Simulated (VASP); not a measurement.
# CaF2 (Fm-3m) in VASP: single point with LDA

Aim: the single point of CaF2 with LDA.

Program: VASP 6.6.1. These are calculated values, not measurements. Logs are shortened: lines on timing, memory, paths and dates and some standing lists are left out, and cuts for length are marked.

## 1. The cell of the first run

It takes space group Fm-3m (No. 225, cubic). Conventional cell: a = 5.407 Å, b = 5.407 Å, c = 5.407 Å, α = 90.00°, β = 90.00°, γ = 90.00°. Within 3.1 Å of Ca (site symmetry m-3m) lie 8 F at 2.34 Å. Within 3.1 Å of F (site symmetry -43m) lie 4 Ca at 2.34 Å and 6 F at 2.70 Å.

## 2. Single point, LDA

The input, INCAR:

```
PREC     = Accurate       # precision mode
ENCUT    = 520            # plane-wave cutoff, eV
EDIFF    = 1E-6           # SCF threshold, eV
ISMEAR   = 0              # smearing method
SIGMA    = 0.01           # smearing width, eV
LREAL    = F              # projectors in reciprocal space
LASPH    = T              # aspherical terms in the spheres
NELM     = 80             # most SCF steps
ALGO     = Normal         # electronic algorithm
ISIF     = 2              # what is computed and relaxed
LWAVE    = F              # write WAVECAR
LCHARG   = F              # write CHGCAR
GGA      = CA             # functional
NBANDS   = 19             # bands
```

The input, KPOINTS:

```
regular mesh
0
Gamma
  6 6 6
```

The input, POSCAR:

```
CaF2
1.0
    0.0000000000      2.7036900000      2.7036900000
    2.7036900000      0.0000000000      2.7036900000
    2.7036900000      2.7036900000      0.0000000000
Ca F
1 2
Direct
    0.0000000000      0.0000000000      0.0000000000
    0.2500000000      0.2500000000      0.2500000000
    0.7500000000      0.7500000000      0.7500000000
```

Potentials or basis: VASP PAW LDA potentials, release 64 (Ca_sv, F).

Run with:

```bash
> cat potpaw_LDA.64/Ca_sv/POTCAR potpaw_LDA.64/F/POTCAR > POTCAR
> mpirun -np 1 vasp_std > vasp.out
```

OUTCAR:

```text
PREC = Accurate
   ENCUT = 520
   EDIFF = 1E-6
   ISMEAR = 0
   LREAL = F
   LASPH = T
   NELM = 80
   ISIF = 2
   GGA = CA

 ion  position               nearest neighbor table
   1  0.000  0.000  0.000-   3 2.34   3 2.34   3 2.34   2 2.34   3 2.34   2 2.34   2 2.34   2 2.34

   2  0.250  0.250  0.250-   1 2.34   1 2.34   1 2.34   1 2.34
   3  0.750  0.750  0.750-   1 2.34   1 2.34   1 2.34   1 2.34

  LATTYP: Found a face centered cubic cell.
 ALAT       =     5.4073800000

  Lattice vectors:

 A1 = (   0.0000000000,   2.7036900000,   2.7036900000)
 A2 = (   2.7036900000,   0.0000000000,   2.7036900000)
 A3 = (   2.7036900000,   2.7036900000,   0.0000000000)

Analysis of symmetry for initial positions (statically):
=====================================================================
 Subroutine PRICEL returns:
 Original cell was already a primitive cell.

 Routine SETGRP: Setting up the symmetry group for a
 face centered cubic supercell.

 Subroutine GETGRP returns: Found 48 space group operations
 (whereof 48 operations were pure point group operations)
 out of a pool of 48 trial point group operations.

The static configuration has the point symmetry O_h .

Analysis of symmetry for dynamics (positions and initial velocities):
=====================================================================
 Subroutine PRICEL returns:
 Original cell was already a primitive cell.

 Routine SETGRP: Setting up the symmetry group for a
 face centered cubic supercell.

 Subroutine GETGRP returns: Found 48 space group operations
 (whereof 48 operations were pure point group operations)
 out of a pool of 48 trial point group operations.

The dynamic configuration has the point symmetry O_h .

 Subroutine INISYM returns: Found 48 space group operations
 (whereof 48 operations are pure point group operations),
 and found     1 'primitive' translations

----------------------------------------------------------------------------------------

                                     Primitive cell

  volume of cell :      39.5276

  direct lattice vectors                    reciprocal lattice vectors
     0.000000000  2.703690000  2.703690000    -0.184932444  0.184932444  0.184932444
     2.703690000  0.000000000  2.703690000     0.184932444 -0.184932444  0.184932444
     2.703690000  2.703690000  0.000000000     0.184932444  0.184932444 -0.184932444

  length of vectors
     3.823595066  3.823595066  3.823595066     0.320312389  0.320312389  0.320312389

  position of ions in fractional coordinates (direct lattice)
     0.000000000  0.000000000  0.000000000
     0.250000000  0.250000000  0.250000000
     0.750000000  0.750000000  0.750000000

  ion indices of the primitive-cell ions
   primitive index   ion index
                 1           1
                 2           2
                 3           3

----------------------------------------------------------------------------------------

 KPOINTS: regular mesh

Automatic generation of k-mesh.
 Grid dimensions read from file:
 generate k-points for:    6    6    6

 Generating k-lattice:

  Cartesian coordinates                     Fractional coordinates (reciprocal lattice)
    -0.030822074  0.030822074  0.030822074     0.166666667  0.000000000  0.000000000
     0.030822074 -0.030822074  0.030822074     0.000000000  0.166666667  0.000000000
     0.030822074  0.030822074 -0.030822074     0.000000000  0.000000000  0.166666667

  Length of vectors
     0.053385398  0.053385398  0.053385398

  Shift w.r.t. Gamma in fractional coordinates (k-lattice)
     0.000000000  0.000000000  0.000000000

 Subroutine IBZKPT returns following result:
 ===========================================

 Found     16 irreducible k-points:

 Following reciprocal coordinates:
            Coordinates               Weight
  0.000000  0.000000  0.000000      1.000000
  0.166667  0.000000  0.000000      8.000000
  0.333333  0.000000  0.000000      8.000000
  0.500000  0.000000  0.000000      4.000000
  0.166667  0.166667  0.000000      6.000000
  0.333333  0.166667  0.000000     24.000000
[... 8 lines left out ...]
 -0.333333  0.333333  0.166667     24.000000
 -0.333333  0.500000  0.166667     12.000000
   k-points           NKPTS =     16   k-points in BZ     NKDIM =     16   number of bands    NBANDS=     19
   number of dos      NEDOS =    301   number of ions     NIONS =      3
   total plane-waves  NPLWV =  21952
   dimension x,y,z NGX =    28 NGY =   28 NGZ =   28
   dimension x,y,z NGXF=    56 NGYF=   56 NGZF=   56
   ions per type =               1   2
   NGX,Y,Z   is equivalent  to a cutoff of  12.17, 12.17, 12.17 a.u.
   NGXF,Y,Z  is equivalent  to a cutoff of  24.35, 24.35, 24.35 a.u.
 SYSTEM =  unknown system
   PREC   = accura    normal or accurate (medium, high low for compatibility)
   ISTART =      0    job   : 0-new  1-cont  2-samecut
   ICHARG =      2    charge: 1-file 2-atom 10-const
   ISPIN  =      1    spin polarized calculation?
   LNONCOLLINEAR =      F non collinear calculations
   LSORBIT =      F    spin-orbit coupling
   LASPH  =      T    aspherical Exc in radial PAW
   ENCUT  =  520.0 eV  38.22 Ry    6.18 a.u.   7.11  7.11  7.11*2*pi/ulx,y,z
   NELM   =     80;   NELMIN=  2; NELMDL= -5     # of ELM steps
   EDIFF  = 0.1E-05   stopping-criterion for ELM
   LREAL  =      F    real-space projection
   EDIFFG = 0.1E-04   stopping-criterion for IOM
   NSW    =      0    number of steps for IOM
   IBRION =     -1    ionic relax: 0-MD 1-quasi-New 2-CG
   NFREE  =      0    steps in history (QN), initial steepest desc. (CG)
   ISIF   =      2    stress and relaxation
   ISYM   =      2    0-nonsym 1-usesym 2-fastsym
   POTIM  = 0.5000    time-step for ionic-motion
   TEBEG  =    0.0;   TEEND  =   0.0 temperature during run
   PSTRESS=    0.0 pullay stress
   NELECT =      24.0000    total number of electrons
   NUPDOWN=      -1.0000    fix difference up-down
   EMIN   =  10.00;   EMAX   =-10.00  energy-range for DOS
   EFERMI =   0.00;   METHOD = LEGACY
   ISMEAR =     0;   SIGMA  =   0.01  broadening in eV -4-tet -1-fermi 0-gaus
   EFERMI_NEDOS =   21; number of points for ismear=-14 and -15
   IALGO  =     38    algorithm
   IMIX   =      4    mixing-type and parameters
     AMIX     =   0.40;   BMIX     =  1.00
     AMIX_MAG =   1.60;   BMIX_MAG =  1.00
  volume/ion in A,a.u.               =      13.18        88.92
  Fermi-wavevector in a.u.,A,eV,Ry     =   1.386261  2.619654 26.146584  1.921720
  Thomas-Fermi vector in A             =   2.510594
   LORBIT       =      0    0 simple, 1 ext, 2 COOP (PROOUT), +10 PAW based schemes
   GGA     = CA    functional components
   LHFCALC =     F    Hartree Fock is set to
   AEXX    =    0.0000 exact exchange contribution
   IVDW    =     0    specifies the selected vdW correction
   LEPSILON=     F    determine dielectric tensor
   LRPA    =     F    only Hartree local field effects (RPA)
 non-spin polarized calculation
 Gauss-broadening in eV      SIGMA  =   0.01
  energy-cutoff  :      520.00
  volume of cell :       39.53
 maximum number of plane-waves:      1090
   NGX = 15   NGY = 15   NGZ = 15

 number of electron      23.9999972 magnetization

 Free energy of the ion-electron system (eV)
  ---------------------------------------------------
  ext. energy  EPLUGINS =         0.00000000
  ---------------------------------------------------
  free energy    TOTEN  =       -18.99236548 eV

  energy without entropy =      -18.99236548  energy(sigma->0) =      -18.99236548

 E-fermi :  -1.0773     XC(G=0): -10.5238

 val. band max:       -1.1919110549   @ k =   0.5000   0.5000   0.0000
 cond. band min:       5.8882525211   @ k =   0.0000   0.0000   0.0000
 fundamental gap:      7.0801635760
 Fermi energy:        -1.0773156575

 k-point     1 :       0.0000    0.0000    0.0000
  band No.  band energies     occupation
      1     -36.4867      2.00000
      2     -20.7982      2.00000
      3     -19.9311      2.00000
      4     -17.7276      2.00000
      5     -17.7276      2.00000
      6     -17.7276      2.00000
[... 11 lines left out ...]
     18      10.2402      0.00000
     19      15.5413      0.00000

 k-point     2 :       0.1667    0.0000    0.0000
  band No.  band energies     occupation
      1     -36.4757      2.00000
      2     -20.8772      2.00000
      3     -20.0145      2.00000
      4     -17.7407      2.00000
      5     -17.7407      2.00000
      6     -17.5884      2.00000
[... 11 lines left out ...]
     18      10.1641      0.00000
     19      14.4238      0.00000

 k-point     3 :       0.3333    0.0000    0.0000
  band No.  band energies     occupation
      1     -36.4537      2.00000
      2     -20.9658      2.00000
      3     -20.2566      2.00000
      4     -17.7667      2.00000
      5     -17.7667      2.00000
      6     -17.2952      2.00000
[... 11 lines left out ...]
     18      10.0123      0.00000
     19      12.9297      0.00000

 k-point     4 :       0.5000    0.0000    0.0000
  band No.  band energies     occupation
      1     -36.4426      2.00000
      2     -20.9705      2.00000
      3     -20.4154      2.00000
      4     -17.7795      2.00000
      5     -17.7795      2.00000
      6     -17.1453      2.00000
[... 231 lines left out ...]
     18      10.8218      0.00000
     19      14.0571      0.00000

 k-point    15 :      -0.3333    0.3333    0.1667
  band No.  band energies     occupation
      1     -36.4317      2.00000
      2     -20.8497      2.00000
      3     -20.7183      2.00000
      4     -17.8334      2.00000
      5     -17.4340      2.00000
      6     -17.2903      2.00000
[... 11 lines left out ...]
     18      12.0242      0.00000
     19      13.4127      0.00000

 k-point    16 :      -0.3333    0.5000    0.1667
  band No.  band energies     occupation
      1     -36.4281      2.00000
      2     -21.0139      2.00000
      3     -20.5675      2.00000
      4     -17.8605      2.00000
      5     -17.5692      2.00000
      6     -17.1256      2.00000
[... 11 lines left out ...]
     18      13.3260      0.00000
     19      13.4006      0.00000

------------------------ aborting loop because EDIFF is reached ----------------------------------------

  FORCE on cell =-STRESS in cart. coord.  units (eV):
  Direction    XX          YY          ZZ          XY          YZ          ZX
  --------------------------------------------------------------------------------------
  -------------------------------------------------------------------------------------
  Total       -0.9015436     -0.9015436     -0.9015436     -0.0000000     -0.0000000     -0.0000000
  in kB      -36.5423621    -36.5423621    -36.5423621     -0.0000000     -0.0000000     -0.0000000
  external PRESSURE =     -36.5423621 kB  Pullay stress =       0.0000000 kB

 VOLUME and BASIS-vectors are now :
 -----------------------------------------------------------------------------
  energy-cutoff  :      520.00
  volume of cell :       39.53
      direct lattice vectors                 reciprocal lattice vectors
     0.000000000  2.703690000  2.703690000    -0.184932444  0.184932444  0.184932444
     2.703690000  0.000000000  2.703690000     0.184932444 -0.184932444  0.184932444
     2.703690000  2.703690000  0.000000000     0.184932444  0.184932444 -0.184932444

 POSITION                                       TOTAL-FORCE (eV/Angst)
 -----------------------------------------------------------------------------------
      0.00000      0.00000      0.00000        -0.000000      0.000000     -0.000000
      1.35184      1.35184      1.35184         0.000000     -0.000000      0.000000
      4.05553      4.05553      4.05553        -0.000000      0.000000     -0.000000
 -----------------------------------------------------------------------------------
    total drift:                                0.000000      0.000000      0.000000

  FREE ENERGIE OF THE ION-ELECTRON SYSTEM (eV)
  ---------------------------------------------------
  free  energy   TOTEN  =       -18.9923654842 eV

  energy  without entropy=      -18.9923654842  energy(sigma->0) =      -18.99236548
```

Wall time 7.1 s (1 thread of AMD EPYC 9R45 (Zen 5), shared host); peak memory 0.11 GiB.

What came out:

* Free energy: -18.9924 eV
* Pressure: -3.7 GPa
* Band gap on the k mesh: 7.08 eV (least direct gap 7.35 eV)

Caveat: the cell stands under tension. A k mesh can miss the band edges.
